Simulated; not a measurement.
Crystal: GaAs.

```
As Ga
1.0
     2.67506    0.00000    0.00000
     0.00000    5.26948    0.00000
     0.00000    0.00000    2.82210
As Ga
1 1
Direct
  0.00000 0.00000 0.00061
  0.00000 0.50000 0.64939
```

Measurements of this composition are mostly on another form, of space group No. 216.

* Program: an electronic-structure code
* Task: single point
* Functional: PBE
* Potentials or basis: built-in PAW
* Cutoff: 420 eV (not typed: the program's choice for these potentials)
* k mesh: 10 × 5 × 9
* Occupations: fermi-dirac, width 0.05 eV
* Spin: no spin polarisation

On this cell: pressure -0.1 GPa; largest force 0.061 eV/Å; band gap on the k mesh none (metal or under the smearing width).

The same run follows on a disturbed copy (atoms moved at random, drawn with an rms of 0.05 Å):

```xyz
2
Lattice="2.6751 0.0000 0.0000 0.0000 5.2695 0.0000 0.0000 0.0000 2.8221" Properties=species:S:1:pos:R:3 pbc="T T T"
As   -0.0005    0.0336   -0.0106
Ga   -0.0722    2.6436    1.8226
```

Task: What changes?

Result: The energy (extrapolated to zero smearing) moves by +0.7 meV/atom; pressure 0.0 GPa; largest force 0.082 eV/Å; band gap on the k mesh none (metal or under the smearing width).

Forces on the atoms (eV/Å):
```
As  -0.025 -0.050 -0.061
Ga   0.025  0.050  0.061
```

Stress tensor (GPa, compression positive):
```
-1.43  0.00  0.00
 0.00  0.73 -0.08
 0.00 -0.08  0.62
```

Cost: of two timed runs behind this (PBE single point; inputs of 2 atoms), the shorter took 3 s of wall time and the longer 6.6 s, on 2 threads of Arm Neoverse V2. Launch command: `dft run input.yaml --threads 2 --pin off --max-ram 5120MiB --backend cpu --events-out ev --progress --plain --runs-dir out`. The hosts were shared, and the program was a development build.
